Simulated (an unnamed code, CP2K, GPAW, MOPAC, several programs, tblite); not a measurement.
What each method gives for AgI (P4/nmm)

A 4-atom cell of AgI (P4/nmm) from a materials database, relaxed with r2SCAN+rVV10 in the unnamed code, was computed with several methods. Space group P4/nmm (No. 129), tetragonal; conventional cell a = 4.395 Å, c = 6.431 Å, 31.06 Å³ an atom. Ag has 4 I at 2.89 Å; I has 4 Ag at 2.89 Å. (Simulation; spin polarisation is off.)

```yaml
crystal:
  lattice:
    - [4.39533, 0.00000, 0.00000]
    - [0.00000, 4.39533, 0.00000]
    - [0.00000, 0.00000, 6.43139]
  atoms:
    - { symbol: Ag, position: [0.00000, 0.00000, 0.00000] }
    - { symbol: Ag, position: [0.50000, 0.50000, 0.00000] }
    - { symbol: I, position: [0.00000, 0.50000, 0.70862] }
    - { symbol: I, position: [0.50000, 0.00000, 0.29138] }
```

Gaps and times are for a single point on this cell; volume and bulk modulus come from each method's own relaxation or energy curve at fixed shape, which is too stiff where a cell has free coordinates or axes. Times are rough, from shared hosts (Arm Neoverse V1), and each method has its own mesh and cell size. A double dagger marks a value from a curve with shape and coordinates held. PM6 (MOPAC): levels, charges or heat of formation failed a check of plausibility, so no values are given. A star marks a curve whose lowest point is an end point. PM6 (MOPAC), PM7 (MOPAC), GFN1-xTB (tblite), GFN2-xTB (tblite) treat a cluster of cells at its zone centre, which samples few k points: where these miss a band edge, the gap comes out too large for that reason alone. Gaps from k meshes are read at a limited set of points (mesh, symmetry points, PBE's band edges), so each method's own least gap may be somewhat smaller. xTB and the PM methods were fitted mostly to molecules, and can miss a solid's gap by electronvolts. Minimal bases can be far off for gaps. Curves at held shape can't give the bulk modulus of a layered or molecular crystal, so none is listed. GLLB-SC's gap includes the derivative discontinuity. d marks a direct gap, i an indirect one (no mark: not told apart), a dash a value that wasn't computed or didn't pass its checks.

```json
{"method": "GFN1-xTB (tblite)", "kind": "tight binding", "gap (eV)": "2.98", "own volume (Å³/atom)": "33.68‡", "bulk modulus (GPa)": "–", "atoms computed": "32", "processor time": "–"}
{"method": "light PBE (260 eV and a coarse mesh)", "kind": "light plane-wave", "gap (eV)": "1.31 d", "own volume (Å³/atom)": "–", "bulk modulus (GPa)": "–", "atoms computed": "4", "processor time": "1.7 s"}
{"method": "GFN2-xTB (tblite)", "kind": "tight binding", "gap (eV)": "4.74", "own volume (Å³/atom)": "33.85*‡", "bulk modulus (GPa)": "–", "atoms computed": "32", "processor time": "–"}
{"method": "PBE/SZV (CP2K)", "kind": "small basis", "gap (eV)": "1.63 d", "own volume (Å³/atom)": "–", "bulk modulus (GPa)": "–", "atoms computed": "4", "processor time": "–"}
{"method": "PM7 (MOPAC)", "kind": "semi-empirical", "gap (eV)": "6.98", "own volume (Å³/atom)": "32.81‡", "bulk modulus (GPa)": "–", "atoms computed": "32", "processor time": "–"}
{"method": "PBE", "kind": "semilocal", "gap (eV)": "1.34 d", "own volume (Å³/atom)": "–", "bulk modulus (GPa)": "–", "atoms computed": "4", "processor time": "10 s"}
{"method": "PM6 (MOPAC)", "kind": "semi-empirical", "gap (eV)": "–", "own volume (Å³/atom)": "–", "bulk modulus (GPa)": "–", "atoms computed": "32", "processor time": "–"}
{"method": "PBE/single zeta (GPAW)", "kind": "small basis", "gap (eV)": "1.34 d", "own volume (Å³/atom)": "–", "bulk modulus (GPa)": "–", "atoms computed": "4", "processor time": "–"}
{"method": "PBE/DZVP (CP2K)", "kind": "small basis", "gap (eV)": "1.36 d", "own volume (Å³/atom)": "33.39‡", "bulk modulus (GPa)": "–", "atoms computed": "4", "processor time": "–"}
{"method": "r2SCAN", "kind": "semilocal", "gap (eV)": "1.79 d", "own volume (Å³/atom)": "–", "bulk modulus (GPa)": "–", "atoms computed": "4", "processor time": "26 s"}
{"method": "GLLB-SC (GPAW)", "kind": "model potential", "gap (eV)": "2.46", "own volume (Å³/atom)": "–", "bulk modulus (GPa)": "–", "atoms computed": "4", "processor time": "–"}
```

Against r2SCAN (1.79 eV) and with closed or daggered gaps left aside, the nearest gap at the points sampled is that of PBE/SZV (CP2K) (-0.16 eV) and the farthest that of PM7 (MOPAC) (+5.19 eV). r2SCAN is only a yardstick of convenience: semilocal gaps usually lie below measured ones, which GLLB-SC and hybrids aim to mend.

Spin-orbit coupling is left out, which matters wherever the heavy atoms make up the band edges.
